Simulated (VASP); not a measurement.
# H3OF (Pnma) in VASP: single point with PBE

Aim: the single point of H3OF with PBE.

All numbers are computed with VASP 6.6.1; they aren't measurements. Logs are shortened: lines on timing, memory, paths and dates and some standing lists are left out, and cuts for length are marked.

### Step 1. Starting point

It takes space group Pnma (No. 62, orthorhombic). Conventional cell: a = 6.210 Å, b = 4.172 Å, c = 6.195 Å, α = 90.00°, β = 90.00°, γ = 90.00°. Around H (site symmetry 1) lie 1 O at 1.04 Å. H (site symmetry m) has 1 O at 1.04 Å as nearest neighbours. Around O (site symmetry m) lie 3 H at 1.04 Å. F (site symmetry m) has 3 H at 1.43 to 1.44 Å as nearest neighbours.

### Step 2. Single point, PBE

Input file INCAR:

```
SYSTEM = H3OF
PREC     = Accurate       ! precision mode
ENCUT    = 520            ! plane-wave cutoff, eV
EDIFF    = 1E-6           ! SCF threshold, eV
ISMEAR   = -1             ! smearing method
SIGMA    = 0.02           ! smearing width, eV
LREAL    = Auto         
LASPH    = .TRUE.         ! aspherical terms in the spheres
NELM     = 100            ! most SCF steps
ALGO     = Fast           ! electronic algorithm
ISIF     = 2              ! what is computed and relaxed
LWAVE    = .FALSE.        ! write WAVECAR
LCHARG   = .FALSE.        ! write CHGCAR
GGA      = PE             ! functional
NBANDS   = 48             ! bands
```

Input file KPOINTS:

```
Automatic mesh
0
G
  3 5 3
  0 0 0
```

Input file POSCAR:

```
H3OF
1.0
    6.2100000000      0.0000000000      0.0000000000
    0.0000000000      4.1720000000      0.0000000000
    0.0000000000      0.0000000000      6.1950000000
H O F
12 4 4
Direct
    0.3882825719      0.4540176513      0.2646338786
    0.1117174281      0.5459823487      0.7646338786
    0.8882825719      0.0459823487      0.2353661214
    0.6117174281      0.9540176513      0.7353661214
    0.6117174281      0.5459823487      0.7353661214
    0.8882825719      0.4540176513      0.2353661214
    0.1117174281      0.9540176513      0.7646338786
    0.3882825719      0.0459823487      0.2646338786
    0.3026934021      0.2500000000      0.0476105595
    0.1973065979      0.7500000000      0.5476105595
    0.8026934021      0.2500000000      0.4523894405
    0.6973065979      0.7500000000      0.9523894405
    0.4137686183      0.2500000000      0.1727339394
    0.0862313817      0.7500000000      0.6727339394
    0.9137686183      0.2500000000      0.3272660606
    0.5862313817      0.7500000000      0.8272660606
    0.3518425449      0.7500000000      0.3771283101
    0.1481574551      0.2500000000      0.8771283101
    0.8518425449      0.7500000000      0.1228716899
    0.6481574551      0.2500000000      0.6228716899
```

Potentials or basis: VASP PAW PBE potentials, release 64 (H, O, F).

Command:

```
> cat potpaw_PBE.64/H/POTCAR potpaw_PBE.64/O/POTCAR potpaw_PBE.64/F/POTCAR > POTCAR
> mpirun -np 1 vasp_std > vasp.out
```

OUTCAR:

```text
SYSTEM = H3OF
   PREC = Accurate
   ENCUT = 520
   EDIFF = 1E-6
   ISMEAR = -1
   LREAL = Auto
   LASPH = .TRUE.
   NELM = 100
   ISIF = 2
   GGA = PE

 ion  position               nearest neighbor table
   1  0.388  0.454  0.265-  13 1.04
   2  0.112  0.546  0.765-  14 1.04
   3  0.888  0.046  0.235-  15 1.04
   4  0.612  0.954  0.735-  16 1.04
   5  0.612  0.546  0.735-  16 1.04
   6  0.888  0.454  0.235-  15 1.04
   7  0.112  0.954  0.765-  14 1.04
   8  0.388  0.046  0.265-  13 1.04
   9  0.303  0.250  0.048-  13 1.04
  10  0.197  0.750  0.548-  14 1.04
  11  0.803  0.250  0.452-  15 1.04
  12  0.697  0.750  0.952-  16 1.04
  13  0.414  0.250  0.173-   1 1.04   8 1.04   9 1.04
  14  0.086  0.750  0.673-   2 1.04   7 1.04  10 1.04
  15  0.914  0.250  0.327-   3 1.04   6 1.04  11 1.04
  16  0.586  0.750  0.827-   4 1.04   5 1.04  12 1.04
  17  0.352  0.750  0.377-
  18  0.148  0.250  0.877-
  19  0.852  0.750  0.123-
  20  0.648  0.250  0.623-

  LATTYP: Found a simple orthorhombic cell.
 ALAT       =     4.1720000000
 B/A-ratio  =     1.4848993289
 C/A-ratio  =     1.4884947267

  Lattice vectors:

 A1 = (   0.0000000000,   4.1720000000,   0.0000000000)
 A2 = (   0.0000000000,   0.0000000000,   6.1950000000)
 A3 = (   6.2100000000,   0.0000000000,   0.0000000000)

Analysis of symmetry for initial positions (statically):
=====================================================================
 Subroutine PRICEL returns:
 Original cell was already a primitive cell.

 Routine SETGRP: Setting up the symmetry group for a
 simple orthorhombic supercell.

 Subroutine GETGRP returns: Found  8 space group operations
 (whereof  2 operations were pure point group operations)
 out of a pool of  8 trial point group operations.

The static configuration has the point symmetry S_2 .
 The point group associated with its full space group is D_2h.

Analysis of symmetry for dynamics (positions and initial velocities):
=====================================================================
 Subroutine PRICEL returns:
 Original cell was already a primitive cell.

 Routine SETGRP: Setting up the symmetry group for a
 simple orthorhombic supercell.

 Subroutine GETGRP returns: Found  8 space group operations
 (whereof  2 operations were pure point group operations)
 out of a pool of  8 trial point group operations.

The dynamic configuration has the point symmetry S_2 .
 The point group associated with its full space group is D_2h.

 Subroutine INISYM returns: Found  8 space group operations
 (whereof  2 operations are pure point group operations),
 and found     1 'primitive' translations

----------------------------------------------------------------------------------------

                                     Primitive cell

  volume of cell :     160.5008

  direct lattice vectors                    reciprocal lattice vectors
     6.210000000  0.000000000  0.000000000     0.161030596  0.000000000  0.000000000
     0.000000000  4.172000000  0.000000000     0.000000000  0.239693193  0.000000000
     0.000000000  0.000000000  6.195000000     0.000000000  0.000000000  0.161420500

  length of vectors
     6.210000000  4.172000000  6.195000000     0.161030596  0.239693193  0.161420500

  position of ions in fractional coordinates (direct lattice)
     0.388282572  0.454017651  0.264633879
     0.111717428  0.545982349  0.764633879
     0.888282572  0.045982349  0.235366121
     0.611717428  0.954017651  0.735366121
     0.611717428  0.545982349  0.735366121
     0.888282572  0.454017651  0.235366121
[... 12 lines left out ...]
     0.851842545  0.750000000  0.122871690
     0.648157455  0.250000000  0.622871690

  ion indices of the primitive-cell ions
   primitive index   ion index
                 1           1
                 2           2
                 3           3
                 4           4
                 5           5
                 6           6
[... 12 lines left out ...]
                19          19
                20          20

----------------------------------------------------------------------------------------

 KPOINTS: Automatic mesh

Automatic generation of k-mesh.
 Grid dimensions read from file:
 generate k-points for:    3    5    3

 Generating k-lattice:

  Cartesian coordinates                     Fractional coordinates (reciprocal lattice)
     0.053676865  0.000000000  0.000000000     0.333333333  0.000000000  0.000000000
     0.000000000  0.047938639  0.000000000     0.000000000  0.200000000  0.000000000
     0.000000000  0.000000000  0.053806833     0.000000000  0.000000000  0.333333333

  Length of vectors
     0.053676865  0.047938639  0.053806833

  Shift w.r.t. Gamma in fractional coordinates (k-lattice)
     0.000000000  0.000000000  0.000000000

 Subroutine IBZKPT returns following result:
 ===========================================

 Found     12 irreducible k-points:

 Following reciprocal coordinates:
            Coordinates               Weight
  0.000000  0.000000  0.000000      1.000000
  0.333333  0.000000  0.000000      2.000000
  0.000000  0.200000  0.000000      2.000000
  0.333333  0.200000  0.000000      4.000000
  0.000000  0.400000  0.000000      2.000000
  0.333333  0.400000  0.000000      4.000000
  0.000000  0.000000  0.333333      2.000000
  0.333333  0.000000  0.333333      4.000000
  0.000000  0.200000  0.333333      4.000000
  0.333333  0.200000  0.333333      8.000000
  0.000000  0.400000  0.333333      4.000000
  0.333333  0.400000  0.333333      8.000000
   k-points           NKPTS =     12   k-points in BZ     NKDIM =     12   number of bands    NBANDS=     48
   number of dos      NEDOS =    301   number of ions     NIONS =     20
   total plane-waves  NPLWV =  73728
   dimension x,y,z NGX =    48 NGY =   32 NGZ =   48
   dimension x,y,z NGXF=    96 NGYF=   64 NGZF=   96
   ions per type =              12   4   4
   NGX,Y,Z   is equivalent  to a cutoff of  12.85, 12.75, 12.88 a.u.
   NGXF,Y,Z  is equivalent  to a cutoff of  25.70, 25.50, 25.76 a.u.
 SYSTEM =  H3OF
   PREC   = accura    normal or accurate (medium, high low for compatibility)
   ISTART =      0    job   : 0-new  1-cont  2-samecut
   ICHARG =      2    charge: 1-file 2-atom 10-const
   ISPIN  =      1    spin polarized calculation?
   LNONCOLLINEAR =      F non collinear calculations
   LSORBIT =      F    spin-orbit coupling
   LASPH  =      T    aspherical Exc in radial PAW
   ENCUT  =  520.0 eV  38.22 Ry    6.18 a.u.  11.55  7.76 11.52*2*pi/ulx,y,z
   NELM   =    100;   NELMIN=  2; NELMDL= -5     # of ELM steps
   EDIFF  = 0.1E-05   stopping-criterion for ELM
   LREAL  =      T    real-space projection
   EDIFFG = 0.1E-04   stopping-criterion for IOM
   NSW    =      0    number of steps for IOM
[... 5 lines left out ...]
   TEBEG  =    0.0;   TEEND  =   0.0 temperature during run
   PSTRESS=    0.0 pullay stress
   NELECT =      64.0000    total number of electrons
   NUPDOWN=      -1.0000    fix difference up-down
   EMIN   =  10.00;   EMAX   =-10.00  energy-range for DOS
   EFERMI =   0.00;   METHOD = LEGACY
   ISMEAR =    -1;   SIGMA  =   0.02  broadening in eV -4-tet -1-fermi 0-gaus
   EFERMI_NEDOS =   21; number of points for ismear=-14 and -15
   IALGO  =     68    algorithm
   IMIX   =      4    mixing-type and parameters
     AMIX     =   0.40;   BMIX     =  1.00
     AMIX_MAG =   1.60;   BMIX_MAG =  1.00
  volume/ion in A,a.u.               =       8.03        54.16
  Fermi-wavevector in a.u.,A,eV,Ry     =   1.204969  2.277061 19.754972  1.451949
  Thomas-Fermi vector in A             =   2.340679
   LORBIT       =      0    0 simple, 1 ext, 2 COOP (PROOUT), +10 PAW based schemes
   GGA     = PE    functional components
   LHFCALC =     F    Hartree Fock is set to
   AEXX    =    0.0000 exact exchange contribution
   IVDW    =     0    specifies the selected vdW correction
   LEPSILON=     F    determine dielectric tensor
   LRPA    =     F    only Hartree local field effects (RPA)
 non-spin polarized calculation
 RMM-DIIS sequential band-by-band and
  energy-cutoff  :      520.00
  volume of cell :      160.50
 maximum number of plane-waves:      4360
 NGX is ok and might be reduce to    48
   NGX = 23   NGY = 15   NGZ = 23

 number of electron      63.9999998 magnetization

 Free energy of the ion-electron system (eV)
  ---------------------------------------------------
  ext. energy  EPLUGINS =         0.00000000
  ---------------------------------------------------
  free energy    TOTEN  =       -93.92613690 eV

  energy without entropy =      -93.92613690  energy(sigma->0) =      -93.92613690

 E-fermi :  -3.2920     XC(G=0):  -8.0287

 val. band max:       -3.7833246800   @ k =   0.0000   0.0000   0.0000
 cond. band min:       3.0879683775   @ k =   0.0000   0.0000   0.0000
 fundamental gap:      6.8712930575
 Fermi energy:        -3.2919643016

 k-point     1 :       0.0000    0.0000    0.0000
  band No.  band energies     occupation
      1     -24.1750      2.00000
      2     -23.9685      2.00000
      3     -23.6610      2.00000
      4     -23.6135      2.00000
      5     -22.2378      2.00000
      6     -22.2303      2.00000
[... 36 lines left out ...]
     43      11.0309      0.00000
     44      11.0724      0.00000

 k-point     2 :       0.3333    0.0000    0.0000
  band No.  band energies     occupation
      1     -24.1287      2.00000
      2     -24.0271      2.00000
      3     -23.6432      2.00000
      4     -23.6209      2.00000
      5     -22.2351      2.00000
      6     -22.2313      2.00000
[... 36 lines left out ...]
     43      11.0232      0.00000
     44      11.0770      0.00000

 k-point     3 :       0.0000    0.2000    0.0000
  band No.  band energies     occupation
      1     -24.0743      2.00000
      2     -23.8899      2.00000
      3     -23.6130      2.00000
      4     -23.5775      2.00000
      5     -22.3071      2.00000
      6     -22.2728      2.00000
[... 36 lines left out ...]
     43      10.4501      0.00000
     44      10.7979      0.00000

 k-point     4 :       0.3333    0.2000    0.0000
  band No.  band energies     occupation
      1     -24.0323      2.00000
      2     -23.9413      2.00000
      3     -23.5995      2.00000
      4     -23.5829      2.00000
      5     -22.2973      2.00000
      6     -22.2801      2.00000
[... 318 lines left out ...]
     43      10.2970      0.00000
     44      10.6800      0.00000

 k-point    11 :       0.0000    0.4000    0.3333
  band No.  band energies     occupation
      1     -23.7676      2.00000
      2     -23.6812      2.00000
      3     -23.6467      2.00000
      4     -23.6262      2.00000
      5     -22.2876      2.00000
      6     -22.2012      2.00000
[... 36 lines left out ...]
     43       9.9410      0.00000
     44      10.0867      0.00000

 k-point    12 :       0.3333    0.4000    0.3333
  band No.  band energies     occupation
      1     -23.7473      2.00000
      2     -23.7054      2.00000
      3     -23.6386      2.00000
      4     -23.6293      2.00000
      5     -22.2675      2.00000
      6     -22.2257      2.00000
[... 36 lines left out ...]
     43      10.3611      0.00000
     44      10.5628      0.00000
 [bands above 44 left out]

------------------------ aborting loop because EDIFF is reached ----------------------------------------

  FORCE on cell =-STRESS in cart. coord.  units (eV):
  Direction    XX          YY          ZZ          XY          YZ          ZX
  --------------------------------------------------------------------------------------
  -------------------------------------------------------------------------------------
  Total        1.0411438      1.0203383      1.3494103      0.0000000      0.0000000      0.0000000
  in kB       10.3930762     10.1853873     13.4703039      0.0000000      0.0000000      0.0000000
  external PRESSURE =      11.3495891 kB  Pullay stress =       0.0000000 kB

 VOLUME and BASIS-vectors are now :
 -----------------------------------------------------------------------------
  energy-cutoff  :      520.00
  volume of cell :      160.50
      direct lattice vectors                 reciprocal lattice vectors
     6.210000000  0.000000000  0.000000000     0.161030596  0.000000000  0.000000000
     0.000000000  4.172000000  0.000000000     0.000000000  0.239693193  0.000000000
     0.000000000  0.000000000  6.195000000     0.000000000  0.000000000  0.161420500

 POSITION                                       TOTAL-FORCE (eV/Angst)
 -----------------------------------------------------------------------------------
      2.41123      1.89416      1.63941         0.024676      0.041752      0.023238
      0.69377      2.27784      4.73691        -0.024676     -0.041752      0.023238
      5.51623      0.19184      1.45809         0.024676     -0.041752     -0.023238
      3.79877      3.98016      4.55559        -0.024676      0.041752     -0.023238
      3.79877      2.27784      4.55559        -0.024676     -0.041752     -0.023238
      5.51623      1.89416      1.45809         0.024676      0.041752     -0.023238
[... 12 lines left out ...]
      5.28994      3.12900      0.76119        -0.004034      0.000000     -0.004039
      4.02506      1.04300      3.85869         0.004034      0.000000     -0.004039
 -----------------------------------------------------------------------------------
    total drift:                                0.000000      0.000000     -0.000000

  FREE ENERGIE OF THE ION-ELECTRON SYSTEM (eV)
  ---------------------------------------------------
  free  energy   TOTEN  =       -93.9261368994 eV

  energy  without entropy=      -93.9261368994  energy(sigma->0) =      -93.92613690
```

It took 78 s on 1 thread of AMD EPYC 9R14 (Zen 4), shared host; peak memory 0.25 GiB.

Results:

```
Free energy            : -93.9261 eV
Pressure               : 1.1 GPa
Largest force          : 0.070 eV/Å
Band gap on the k mesh : 6.87 eV, direct
```

Forces in eV/Å, atoms in the order of the input:
```
H    0.025  0.042  0.023
H   -0.025 -0.042  0.023
H    0.025 -0.042 -0.023
H   -0.025  0.042 -0.023
H   -0.025 -0.042 -0.023
H    0.025  0.042 -0.023
H   -0.025  0.042  0.023
H    0.025 -0.042  0.023
H   -0.017  0.000 -0.068
H    0.017  0.000 -0.068
H   -0.017  0.000  0.068
H    0.017  0.000  0.068
O   -0.032  0.000  0.024
O    0.032  0.000  0.024
O   -0.032  0.000 -0.024
O    0.032  0.000 -0.024
F   -0.004  0.000  0.004
F    0.004  0.000  0.004
F   -0.004  0.000 -0.004
F    0.004  0.000 -0.004
```
